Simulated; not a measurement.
The system is HgS.

```
CELL_PARAMETERS angstrom
0.00000 2.79076 2.79076
2.79076 0.00000 2.79076
2.79076 2.79076 0.00000
ATOMIC_POSITIONS crystal
Hg 0.00000 0.00000 0.00000
S 0.50000 0.50000 0.50000
```

Measurements of this composition are mostly on another form, of space group No. 152.

| Item | Value |
| --- | --- |
| Program | unnamed code |
| Task | relaxation of cell and atoms |
| Functional | PBEsol |
| Potentials or basis | all-electron LAPW, scalar-relativistic |
| Basis error allowed | 0.001 eV/atom |
| k mesh | 8 × 8 × 8 |
| Occupations | fermi-dirac, width 0.05 eV |
| Spin | no spin polarisation |

At the start: volume 21.74 Å³/atom.

Problem. Where does the relaxation end?

Solution. Over 6 steps the energy falls by 24.5 meV/atom and the volume is 20.24 Å³/atom (-6.9 %); space group Fm-3m (No. 225, to 0.05 Å).

The path:
| step | energy change (eV) | largest force (eV/Å) | volume (Å³) |
| --- | --- | --- | --- |
| 1 | 0.0000 | 0.0000 | 43.47 |
| 2 | -0.0197 | 0.0000 | 38.45 |
| 3 | -0.0485 | 0.0000 | 40.80 |
| 4 | -0.0491 | 0.0000 | 40.52 |
| 5 | -0.0491 | 0.0000 | 40.49 |
| 6 | -0.0491 | 0.0000 | 40.49 |

Final structure:
```
Hg S
1.0
     0.00000    2.72541    2.72541
     2.72541    0.00000    2.72541
     2.72541    2.72541    0.00000
Hg S
1 1
Cartesian
  0.0000 0.0000 0.0000
  2.7254 2.7254 2.7254
```

The PBEsol cell relaxation behind this (2 atoms in its input) took 25 s of wall time on one thread of Arm Neoverse V1, with a peak memory of 0.3 GiB. The command was `dft run input.yaml --threads 1 --pin off --max-ram 3072MiB --backend cpu --events-out ev --progress --plain --runs-dir out`. The host was shared with other jobs. The program was a development build.
